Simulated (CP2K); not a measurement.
Runs of CP2K 2026.2 on SiC (Moissanite 3C). The structure is cubic, space group F-43m (No. 216). Conventional cell: a = 4.358 Å, b = 4.358 Å, c = 4.358 Å, α = 90.00°, β = 90.00°, γ = 90.00°. Si (site symmetry -43m) has 4 C at 1.89 Å as nearest neighbours. C (site symmetry -43m) has 4 Si at 1.89 Å as nearest neighbours. 

| level | cutoff of the non-local correlation (Ry) | gap on the mesh (eV) | pressure (GPa) |
| --- | --- | --- | --- |
| PBEsol | - | 1.41 | 1.7 |
| LDA | - | 1.41 | 1.8 |
| BEEF-vdW | 300 | 1.81 | -0.4 |
| HLE16 | - | (b) | (a) |
| BLYP | - | 1.88 | 6.0 |
| r2SCAN | - | 1.88 | 0.5 |
| PBE | - | 1.55 | 2.7 |

Alike in all rows: task band structure; potentials or basis POTENTIAL_UZH Si GTH-PBE-q4, C GTH-PBE-q4; TZVP-MOLOPT-PBE-GTH basis; no spin polarisation; cell as given; k mesh 10 × 10 × 10; smearing fermi-dirac 0.05 eV.

Question: Fill in the values left out.

Answer: (a) -37.7; (b) 2.26.

Caveats: the basis of atomic orbitals isn't converged, which shifts pressures, moduli and gaps; the potentials were made for another functional, which shifts forces and pressure (some runs); the potentials were made for a functional far from this one (some runs); the cell as given lies far from equilibrium (some runs).

Wall time of the runs with 2 atoms in the input: LDA band structure, 44 s; PBE band structure, 45 s; PBEsol band structure, 45 s; BLYP band structure, 46 s; HLE16 band structure, 51 s; BEEF-vdW band structure, 78 s; r2SCAN band structure, 87 s. They ran on one thread of Arm Neoverse V2. Each time covers all that its run computed. The hosts were shared with other jobs.
